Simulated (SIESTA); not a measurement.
Runs of SIESTA 5.4.2 on C. The structure is hexagonal, space group P6_3/mmc (No. 194). The conventional cell has a = 2.522 Å, b = 2.522 Å, c = 8.237 Å, α = 90.00°, β = 90.00°, γ = 120.00°. C (site symmetry 3m) is surrounded by 4 C at 1.54 Å. Around C (site symmetry 3m) lie 4 C at 1.54 Å. This is a hexagonal form of diamond, not graphite.

| task | level | potentials or basis | cell | k mesh | optimiser | force tolerance | gap on the mesh (eV) | pressure (GPa) | relaxed volume (Å³/atom) | largest force (eV/Å) |
| --- | --- | --- | --- | --- | --- | --- | --- | --- | --- | --- |
| relaxation of cell and atoms | LDA | PseudoDojo 0.4 standard (LDA files), DZP (energy shift 0.002 Ry) | relaxed | 8 × 8 × 3 | CG | 0.02 eV/Å | 4.69 | 0.1 | (a) | 0.01 |
| relaxation of cell and atoms | PBEJsJrLO | PseudoDojo 0.4 standard (PBE files), DZP (energy shift 0.002 Ry) | relaxed | 8 × 8 × 3 | Broyden | 0.01 eV/Å | 4.57 | 0.0 | 5.77 | - |
| band structure | B86bPBE | PseudoDojo 0.4 standard (PBE files), DZP (energy shift 0.002 Ry) | as given | 12 × 12 × 4 | - | - | 4.62 | (b) | - | 0.33 |
| band structure | vdW-DF2 | PseudoDojo 0.4 standard (PBE files), DZP (energy shift 0.002 Ry) | as given | 12 × 12 × 4 | - | - | 5.02 | 30.8 | - | 0.35 |

Alike in all rows: no spin polarisation; smearing fermi-dirac 0.05 eV; grid cutoff 500 Ry; energy shift 0.002 Ry.

Task: Fill in the values left out.

Result: (a) 5.63; (b) 12.2.

Caveats: the basis of atomic orbitals isn't converged, which shifts pressures, moduli and gaps; the potentials were made for another functional, which shifts forces and pressure (some runs); an odd mesh through Γ misses points on the zone boundary, where band edges often lie (some runs); the pressure on the cell as given is tens of GPa (some runs).

Runs at the PBE level aren't shown here.

Wall-clock times with 8 atoms in the input: B86bPBE band structure, 2.5 min; vdW-DF2 band structure, 3 min; PBEJsJrLO cell relaxation, 11 min; LDA cell relaxation, 13 min. They ran on one thread of Arm Neoverse V2 or Intel Xeon Platinum 8488C (Sapphire Rapids). Launch command of the longest: `siesta < C.fdf > C.out 2>&1`. Each time covers all that its run computed. The hosts were shared with other jobs.
